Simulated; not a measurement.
# TaPbSe2: settings compared

Launch command:

```bash
dft run input.yaml --threads 1 --pin off --max-ram 2560MiB --backend cpu --events-out ev --progress --plain --runs-dir out
```

input.yaml:

```yaml
crystal:
  lattice:
    - [3.46266, 0.0, 0.0]
    - [-1.73133, 2.998754, 0.0]
    - [0.0, 0.0, 9.41159]
  atoms:
    - { symbol: Ta, position: [0.3333, 0.6667, 0.5] }
    - { symbol: Se, position: [0.0, 0.0, 0.31] }
    - { symbol: Se, position: [0.0, 0.0, 0.69] }
    - { symbol: Pb, position: [0.0, 0.0, 0.0] }
  symmetry: { tolerance: 0.0003 }
kpoints:
  mp_grid: { grid: [6, 6, 2], shift: [0, 0, 0] }
magnetization:
  spin_polarized: false
scf:
  occupations: { method: fermi_dirac, width: 0.0348 }
hamiltonian:
  pseudopotentials: { kind: paw }
  xc: pbe
basis:
  ecutwfc: 420
output:
  forces: true
  stress: true
  eigenvalues: true
  write_density: true
  write_potential: true
  elf: true
  volumetric_format: npy
```

Origin of the cell: a database entry, scaled a little.

Output of this run (shortened):

```
SCF iter   1: F=—  HF=-32779.267882 eV  Δρ=3.99e-3  dr2=8.17e-2
SCF iter   2: F=—  HF=-32779.266134 eV  Δρ=2.31e-3  dr2=2.94e-2  defer=15
SCF iter   3: F=—  HF=-32779.264895 eV  Δρ=6.79e-4  dr2=6.08e-3  defer=17
SCF iter   4: F=—  HF=-32779.264167 eV  Δρ=3.76e-4  dr2=5.82e-4  defer=17
SCF iter   5: F=—  HF=-32779.264083 eV  Δρ=2.04e-4  dr2=9.73e-5  defer=17
SCF iter   6: F=—  HF=-32779.264074 eV  Δρ=6.17e-5  dr2=1.13e-5  defer=17
SCF iter   7: F=—  HF=-32779.264075 eV  Δρ=1.74e-5  dr2=1.69e-6  defer=17
SCF iter   8: F=-32779.264075 eV  HF=-32779.264075 eV  Δρ=4.90e-6  dr2=7.45e-8
SCF 1 converged in 8 iterations: F = -32779.264075 eV  dr2 = 7.45e-8
SCF converged after 8 iterations
Free energy (F): -32779.264075 eV
Harris-Foulkes:  -32779.264075 eV  (|F-HF|=3.63e-8)
Internal energy: -32779.250089 eV  (E = F + TS)
E sigma→0 (E₀):  -32779.257082 eV
Entropy (-TS):   -0.013986 eV (-3.496 meV/atom)
Fermi energy:    11.056518 eV
--- Per-component energies (eV) ---
  E_band       = -922.019811
  E_kinetic    = 889.709273
  E_local      = -7162.059707  (includes V_loc(G=0)·N_el)
  E_nonlocal   = -827.988496
  E_hartree    = 3360.126121
  E_xc         = -647.415887
  E_vxc        = -532.655047  (∫ρ·V_xc dr)
  E_paw        = -22624.305892  (= ΣΔE_a)
  E_vpaw       = -9.285669  (= ΣTr[D̂ρ^β])
  E_aug_tail   = -0.001043  (compensation charges beyond the density's cutoff)
  E_ewald      = -5767.314459
  E_smearing   = -0.013986  (= −TS)
  Σ components = -32779.264075   (vs F -32779.264075, Δ=0.00e0)
--- Forces (eV/Å), atoms counted from 1 ---
  atom   1  Ta     0.000000     0.000000     0.000000
  atom   2  Se    -0.000000     0.000000     1.860705
  atom   3  Se     0.000000     0.000000    -1.860705
  atom   4  Pb    -0.000000    -0.000000     0.000000
  max |Σ_I F_I| component: 7.29e-17 eV/Å
--- Stress (GPa, compression-positive) ---
       -2.151773       0.000000       0.000000
        0.000000      -2.151773       0.000000
        0.000000       0.000000      -3.026532
  P = ⅓ Tr σ = -2.4434 GPa (-24.434 kbar)
```

The same input was run again with these changes:

1. `hamiltonian.pseudopotentials` { kind: paw } → { kind: paw, source: jth }; `scf.mixing.preconditioner` default → kerker; `scf.occupations.method` fermi_dirac → methfessel_paxton; `scf.occupations.width` 0.0348 → 0.2
2. `scf.initial_density.chi_scale` default → 0.0
3. `hamiltonian.xc` pbe → pbesol
4. `scf.eigensolver.kind` default → davidson; `basis.ecutrho_ratio` default → 12

```
 run        end  SCF iterations  P (GPa)  max force component (eV/Å)  moment (μB)  ΔE(σ→0) (meV/atom)
base  converged               8    -2.44                       1.861            –                   0
   1  converged              11    -2.42                       1.871            –                   –
   2  converged               9    -2.44                       1.861            –                0.00
   3  converged               8    -6.15                       2.019            –                   –
   4  converged               9    -2.44                       1.861            –                0.01
```

Energies are compared only where functional, datasets, charge and starting cell are the same.

Not properties of the system: run 1 (too coarse or loose: `scf.occupations.width` = 0.2).

Caveats of the base run: no moments, though an odd count or open d shells may carry them; no spin-orbit coupling, though heavy elements are present; the k mesh is coarse if the cell is a metal.

Run 1: the cutoff lies below the datasets' advice; wide smearing.

The base run ran for 6 s on 1 thread of Arm Neoverse V1, with other jobs on the host, peak memory 0.35 GiB, from the program's own first density.
